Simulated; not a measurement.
Zr$_{2}$Ga: what symmetry allows forces and stress to be

```yaml
crystal:
  lattice:
    - [-3.35400, 3.35400, 2.71850]
    - [3.35400, -3.35400, 2.71850]
    - [3.35400, 3.35400, -2.71850]
  atoms:
    - { symbol: Zr, position: [0.15430, 0.65430, 0.80860] }
    - { symbol: Zr, position: [0.65430, 0.84570, 0.50000] }
    - { symbol: Zr, position: [0.84570, 0.34570, 0.19140] }
    - { symbol: Zr, position: [0.34570, 0.15430, 0.50000] }
    - { symbol: Ga, position: [0.77236, 0.75000, 0.02236] }
    - { symbol: Ga, position: [0.25000, 0.25000, 0.00000] }
```

Level of theory: DFT PBE, scalar-relativistic, plane waves, PAW.

Cutoff 420 eV; k points 8×8×8 on the computed 6-atom cell (Γ-centred); Gaussian smearing, width 0.10 eV; no spin polarisation.

This distorted cell has space group C2, with 2 operations.

Task: Without a calculation: in which directions can each atom feel a force?

Result: A force must be left unchanged by every operation that keeps its atom in place, so it lies in the space that those operations leave fixed. Atoms that the group maps onto each other feel forces of one size.
| atom | site symmetry | operations at the site | equivalent to atom | allowed force (Cartesian) |
| --- | --- | --- | --- | --- |
| Zr1 | 1 | 1 | 1 | any direction |
| Zr2 | 1 | 1 | 1 | any direction |
| Zr3 | 1 | 1 | 3 | any direction |
| Zr4 | 1 | 1 | 3 | any direction |
| Ga5 | 2 | 2 | 5 | along (0.00, 1.00, 0.00) |
| Ga6 | 2 | 2 | 6 | along (0.00, 1.00, 0.00) |

That leaves 8 independent force components of 18, tied by 1 condition that the forces sum to zero, so 7 remain. A relaxation in this cell that keeps the symmetry moves the atoms in these directions alone.

Task: And the stress tensor?

Result: It must be invariant under the point group, which leaves 4 independent components: yz, xy vanish.

Task: Do the computed values obey this?

Result: Yes. Forces (eV/Å):
```
Zr1 -0.226  0.188  0.146
Zr2  0.226  0.188 -0.146
Zr3 -0.184  0.387 -0.216
Zr4  0.184  0.387  0.216
Ga5  0.000 -1.137  0.000
Ga6  0.000 -0.013  0.000
```

Stress (GPa, compression positive, xx yy zz yz xz xy): 0.73 0.86 0.86 0.00 0.01 0.00. The program imposes the same operations on density, forces and stress, so this confirms the analysis and is no independent test of the calculation.

The PBE single point behind this (6 atoms in its input) took 47 s on one thread (processor not recorded). Launch command: `dft run input.yaml --threads 1 --pin off --max-ram 1331MiB --backend cpu --events-out ev --progress --plain --runs-dir out`. The program was a development build.
